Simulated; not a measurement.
Li3AlH6 with potassium replacing Li — gradients around a point defect

Defect: potassium replacing Li, neutral cell, 40 atoms; a supercell of Li3AlH6 (space group R-3) built from a structure deposited in the COD, with all atoms left at the host's positions.

```
CELL_PARAMETERS angstrom
-4.03559 -2.32995 6.34200
4.03559 -2.32995 6.34200
0.00000 4.65989 6.34200
ATOMIC_POSITIONS crystal
K 0.18795 0.87715 0.37155
Li 0.68795 0.37715 0.87155
Li 0.37155 0.18795 0.87715
Li 0.87155 0.68795 0.37715
Li 0.87715 0.37155 0.18795
Li 0.37715 0.87155 0.68795
Li 0.31205 0.62285 0.12845
Li 0.81205 0.12285 0.62845
Li 0.12845 0.31205 0.62285
Li 0.62845 0.81205 0.12285
Li 0.62285 0.12845 0.31205
Li 0.12285 0.62845 0.81205
Al 0.25000 0.25000 0.25000
Al 0.75000 0.75000 0.75000
Al 0.00000 0.00000 0.00000
Al 0.50000 0.50000 0.50000
H 0.71705 0.57795 0.35605
H 0.21705 0.07795 0.85605
H 0.35605 0.71705 0.57795
H 0.85605 0.21705 0.07795
H 0.57795 0.35605 0.71705
H 0.07795 0.85605 0.21705
H 0.78295 0.92205 0.14395
H 0.28295 0.42205 0.64395
H 0.14395 0.78295 0.92205
H 0.64395 0.28295 0.42205
H 0.92205 0.14395 0.78295
H 0.42205 0.64395 0.28295
H 0.03680 0.17120 0.37700
H 0.53680 0.67120 0.87700
H 0.37700 0.03680 0.17120
H 0.87700 0.53680 0.67120
H 0.17120 0.37700 0.03680
H 0.67120 0.87700 0.53680
H 0.46320 0.32880 0.12300
H 0.96320 0.82880 0.62300
H 0.12300 0.46320 0.32880
H 0.62300 0.96320 0.82880
H 0.32880 0.12300 0.46320
H 0.82880 0.62300 0.96320
```

Sites (sets of like atoms) are named by element and the number of their first atom in this list.

The defect sits at fractional position (0.1880, 0.8771, 0.3715).

Method: Kohn–Sham DFT, PBE, plane waves and PAW, scalar-relativistic, 420 eV cutoff, Γ-centred 3×3×3 k-points, Fermi–Dirac smearing 0.01 eV.

C_Q = eQV_zz/h, which is 24.18 MHz for Q = 1 b and V_zz = 10²¹ V/m²; η = (V_xx − V_yy)/V_zz.

Moments used: Q(39K) = 60.30 mb; Q(2H) = 2.858 mb; Q(27Al) = 146.6 mb; Q(7Li) = -40.10 mb.

The last gradient column comes from a run on the pure host: its own cell of 20 atoms at the same lattice, PBE, 5×5×5 k-points, atoms as given. Small differences can come from the two k-meshes. The host run has forces up to 0.2 eV/Å, so its positions are off equilibrium and its gradients hang on them.

**Question.** What gradients do the nuclei at and around the defect feel?

**Answer.** The run is not spin-polarised.

| site | atoms alike | distance (Å) | to the next image (Å) | V_zz (10²¹ V/m²) | η | C_Q (MHz) | V_zz (η) in the pure host |
| --- | --- | --- | --- | --- | --- | --- | --- |
| K | 1 | 0.00 | 7.87 | -2.07 | 0.24 | -3.01 | Li -0.046 (0.77) |
| H22 | 1 | 1.89 | 6.22 | 0.71 | 0.18 | 0.049 | 0.61 (0.11) |
| H36 | 1 | 1.95 | 6.16 | 0.74 | 0.10 | 0.051 | 0.64 (0.19) |
| H31 | 1 | 1.99 | 6.61 | 0.52 | 0.70 | 0.036 | 0.64 (0.19) |
| H28 | 1 | 2.01 | 6.22 | 0.51 | 0.50 | 0.035 | 0.61 (0.11) |
| H29 | 1 | 2.05 | 6.19 | 0.53 | 0.54 | 0.037 | 0.64 (0.19) |
| H19 | 1 | 2.12 | 6.36 | 0.51 | 0.42 | 0.035 | 0.61 (0.11) |
| Al13 | 1 | 2.83 | 5.22 | -0.63 | 0.04 | -2.24 | -0.39 (0.00) |
| Al16 | 1 | 2.91 | 5.36 | 0.72 | 0.67 | 2.55 | 0.58 (0.00) |
| Li7 | 1 | 2.94 | 5.66 | -0.057 | 0.38 | 0.056 | -0.046 (0.77) |
| Al15 | 1 | 3.43 | 4.88 | 0.61 | 0.80 | 2.15 | 0.58 (0.00) |
| Al14 | 1 | 3.53 | 4.94 | -0.48 | 0.60 | -1.69 | -0.39 (0.00) |
| H21 | 1 | 4.36 | 4.98 | 0.61 | 0.11 | 0.042 | 0.61 (0.11) |
| Li2 | 1 | 5.64 | 5.64 | -0.048 | 0.73 | 0.046 | -0.046 (0.77) |

The nearest sites are listed, then the nearest (where missing) and the farthest of each element, and those where the tensor moves most: 14 of 40 sites, with |V_zz| up to 0.64 on the others.

Against the pure host, among the host's own atoms, the gradient tensor moves most on Al15 at 3.43 Å, by 0.47 along its most changed direction (V_zz from 0.58 to 0.61); on Li2, the farthest listed (5.64 Å), it moves by 0.00.

The impurity has 6 H at 1.89–2.12 Å.

The defect repeats with the cell of 40 atoms, so it feels its images. Li2 lies about as near to a second image as to the first, so V_zz and η there (zeros too) aren't those beside a lone defect. The neighbours have not yet relaxed around the defect (largest force 2.3 eV/Å), and relaxing can change the values around it severalfold.

Cost: of two timed runs behind this (inputs of 20 to 40 atoms), the shorter took 7.5 s of wall time and the longer 60 s, on 1 to 4 threads of Arm Neoverse N1 or Arm Neoverse V2. Launch command of the longer: `dft run input.yaml --threads 1 --pin off --max-ram 2560MiB --backend cpu --events-out ev --progress --plain --runs-dir out`. The machines were shared, and the program was a development build.
